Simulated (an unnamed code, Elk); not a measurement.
**LuBi (Fm-3m): two all-electron programs compared**

```xyz
2
Lattice="0.0000 3.1020 3.1020 3.1020 0.0000 3.1020 3.1020 3.1020 0.0000" Properties=species:S:1:pos:R:3 pbc="T T T"
Lu    3.1020    3.1020    3.1020
Bi    0.0000    0.0000    0.0000
```

Cell and positions are as listed in the database, not relaxed. Both programs use PBEsol, scalar-relativistic bands, a 8×8×8 mesh for the density and a 12×12×12 mesh for the levels. Elk 11.2.3 with local patches: APW+lo, RKmax 7.5, extra and conduction local orbitals on the fine mesh. The unnamed code: LAPW with a basis error target of 1 meV/atom.

**Question.** How do the interband spectra along x compare, as means of ε₂ over windows of 3 eV (independent particles; Gaussian lines of σ = 0.15 eV in the unnamed code, Lorentzian lines of half width 0.14 eV in Elk)?

**Answer.** 

```json
{"window (eV)": "3 to 6", "Elk": "11.10", "unnamed code": "11.44", "unnamed code/Elk": "1.03"}
{"window (eV)": "6 to 9", "Elk": "3.13", "unnamed code": "3.02", "unnamed code/Elk": "0.96"}
{"window (eV)": "9 to 12", "Elk": "0.91", "unnamed code": "0.86", "unnamed code/Elk": "0.95"}
{"window (eV)": "12 to 15", "Elk": "0.68", "unnamed code": "0.67", "unnamed code/Elk": "0.98"}
{"window (eV)": "15 to 18", "Elk": "0.21", "unnamed code": "0.18", "unnamed code/Elk": "0.87"}
```

Lorentzian tails move some weight between windows, most of all next to a gap or a strong peak.

Caveats: no spin-orbit coupling on heavy atoms; these sums move with the mesh, by several per cent and more for small sheets; Fermi surface not resolved by the mesh.

Wall time with 2 atoms in the input: PBEsol band structure in the unnamed code, 2.3 min, on one thread of Arm Neoverse V1. The hosts were shared, and the unnamed code was a development build.
